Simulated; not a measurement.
A plane-wave DFT run (scalar-relativistic PAW potentials unless the input names others): input and command.

```yaml
crystal:
  lattice:
    - [6.7557930124, -2.0057146901, 0.0101819151]
    - [6.7557930124, 2.0057146901, 0.0101819151]
    - [-0.0545007027, 0.0, 3.9579914089]
  atoms:
    - { symbol: Nb, position: [0.8533779805, 0.8533779805, 0.9376219976] }
    - { symbol: Nb, position: [0.1466220195, 0.1466220195, 0.0623780024] }
    - { symbol: O, position: [0.8511423768, 0.8511423768, 0.4867474222] }
    - { symbol: O, position: [0.1488576232, 0.1488576232, 0.5132525778] }
    - { symbol: O, position: [0.0, 0.0, 0.0] }
    - { symbol: O, position: [0.6848451588, 0.6848451588, 0.0037574677] }
    - { symbol: O, position: [0.3151548412, 0.3151548412, 0.9962425323] }
basis:
  ecutwfc: 420
kpoints:
  mp_grid: { grid: [8, 8, 8] }
hamiltonian:
  xc: pbesol
scf:
  occupations: { method: fixed }
  max_iter: 50
output:
  forces: true
  eigenvalues: true
  stress: true
```

```bash
dft run input.yaml --threads 2 --pin off --max-ram 5120MiB --backend cpu --events-out ev --progress --plain --runs-dir out
```

Abridged log:
```
Pseudopotentials: kind: paw
Pseudopotential: Nb, paw, valence charge 13, recommended cutoff 420 eV (normal)
Pseudopotential: O, paw, valence charge 6, recommended cutoff 420 eV (normal)
Functional definition: PBEsol
Crystal: 7 atoms, lattice volume = 107.265 Å³
Basis set: ecut = 420 eV, 2105 PW (Γ), exchange–correlation on 96×96×54 points (8 copies of the dense FFT grid, shifted against one another)
Bands: 35, of which v1, the nominal top of the filled ones, is band 28 counted from 1 (27 counted from 0)
Symmetry: 4 space group operations
Space group: C2/m (ITA 12), of the structure as read, at distance tolerance 4.8e-5 Å
k-points: 150 of 512
Initial density: superposition of atomic densities (neutral atoms: chi_scale 0, normalization atom), corrected by the library's trained network
Initial wavefunctions: pseudopotential atomic-orbital guess
Functional: x = pbesol(κ = 0.804, μ = 0.12345679), c = pbesol(β = 0.046)
SCF iter   1: F=—  HF=-11800.568933 eV  |F-HF|=—  |Δ(HF+E_count)|=         —  Δρ=1.65e-2  dr2=2.54e-1  ethr=1.77e-3  ⟨swp⟩=5.1  Hψ=19705  notcnv=0  defer=704
SCF iter   2: F=—  HF=-11800.528269 eV  |F-HF|=—  |Δ(HF+E_count)|=   4.07e-2  Δρ=6.88e-3  dr2=5.12e-2  ethr=4.53e-4  ⟨swp⟩=2.0  Hψ=9026  notcnv=0  defer=716
SCF iter   3: F=—  HF=-11800.519311 eV  |F-HF|=—  |Δ(HF+E_count)|=   8.96e-3  Δρ=1.76e-3  dr2=2.66e-3  ethr=9.14e-5  ⟨swp⟩=2.0  Hψ=7599  notcnv=0  defer=599
automatic band count: iteration 3 solves 34 bands in place of 35: the levels show a gap, and the empty bands left out lie too high to hold charge; the band table lists the bands solved (type scf.n_extra_bands for more)
SCF iter   4: F=—  HF=-11800.519369 eV  |F-HF|=—  |Δ(HF+E_count)|=   5.74e-5  Δρ=8.02e-4  dr2=7.04e-4  ethr=4.75e-6  ⟨swp⟩=2.0  Hψ=9250  notcnv=0  defer=599
SCF iter   5: F=—  HF=-11800.519276 eV  |F-HF|=—  |Δ(HF+E_count)|=   9.24e-5  Δρ=2.62e-4  dr2=6.89e-5  ethr=1.26e-6  ⟨swp⟩=2.0  Hψ=7587  notcnv=0  defer=197
SCF iter   6: F=—  HF=-11800.519009 eV  |F-HF|=—  |Δ(HF+E_count)|=   2.68e-4  Δρ=1.14e-4  dr2=1.93e-5  ethr=1.23e-7  ⟨swp⟩=2.6  Hψ=8697  notcnv=0  defer=53
SCF iter   7: F=—  HF=-11800.519009 eV  |F-HF|=—  |Δ(HF+E_count)|=   7.77e-7  Δρ=5.08e-5  dr2=3.43e-6  ethr=3.45e-8  ⟨swp⟩=2.2  Hψ=6909  notcnv=0  defer=53
SCF iter   8: F=—  HF=-11800.519011 eV  |F-HF|=—  |Δ(HF+E_count)|=   1.55e-6  Δρ=4.74e-5  dr2=2.38e-6  ethr=6.12e-9  ⟨swp⟩=2.0  Hψ=7881  notcnv=0  defer=53
SCF iter   9: F=—  HF=-11800.519011 eV  |F-HF|=—  |Δ(HF+E_count)|=   1.76e-7  Δρ=1.07e-5  dr2=1.58e-7  ethr=4.25e-9  ⟨swp⟩=2.0  Hψ=7090  notcnv=0  defer=53
SCF iter  10: F=-11800.519011 eV  HF=-11800.519011 eV  |F-HF|=1.57e-8  |Δ(HF+E_count)|=   2.15e-7  Δρ=1.90e-6  dr2=8.05e-9  ethr=1.79e-10  ⟨swp⟩=7.4  Hψ=21085  notcnv=0
SCF 1 converged in 10 iterations: F = -11800.519011 eV  dr2 = 8.05e-9
SCF converged after 10 iterations
Free energy (F): -11800.519011 eV
Harris-Foulkes:  -11800.519011 eV  (|F-HF|=1.57e-8)
Internal energy: -11800.519011 eV  (E = F + TS)
E sigma→0 (E₀):  -11800.519011 eV
Fermi energy:    5.195447 eV
--- Forces (eV/Å), atoms counted from 1 ---
  atom   1  Nb     0.32033298     0.00000000     0.45161208
  atom   2  Nb    -0.32033298     0.00000000    -0.45161208
  atom   3  O     -0.03415434     0.00000000     0.24275185
  atom   4  O      0.03415434     0.00000000    -0.24275185
  atom   5  O      0.00000000     0.00000000     0.00000000
  atom   6  O      0.14692178     0.00000000     0.18942131
  atom   7  O     -0.14692178     0.00000000    -0.18942131
--- Stress (GPa, compression-positive) ---
      -21.150741       0.000000      -0.279418
        0.000000     -19.287752       0.000000
       -0.279418       0.000000      -3.759237
  P = ⅓ Tr σ = -14.7326 GPa (-147.326 kbar)
```

One setting here is unusual or wrong in general: fixed occupations typed without regard to the gap (scf.occupations: {"method": "gaussian", "width": 0.05} → {"method": "fixed"}). For this cell it did little harm to the result: the run converged in 10 SCF iterations (reference: 10) with an energy at zero smearing within 0.01 meV/atom of the reference's, pressure -14.73 GPa, largest force 0.554 eV/Å, gap on the mesh 1.98 eV. A reference run from the same start on usual settings converged with pressure -14.73 GPa, largest force 0.554 eV/Å, gap on the mesh 1.98 eV.

Time: 20 s on 2 threads of Intel(R) Xeon(R) Processor @ 2.70GHz, with other jobs on the host, peak memory 0.67 GiB.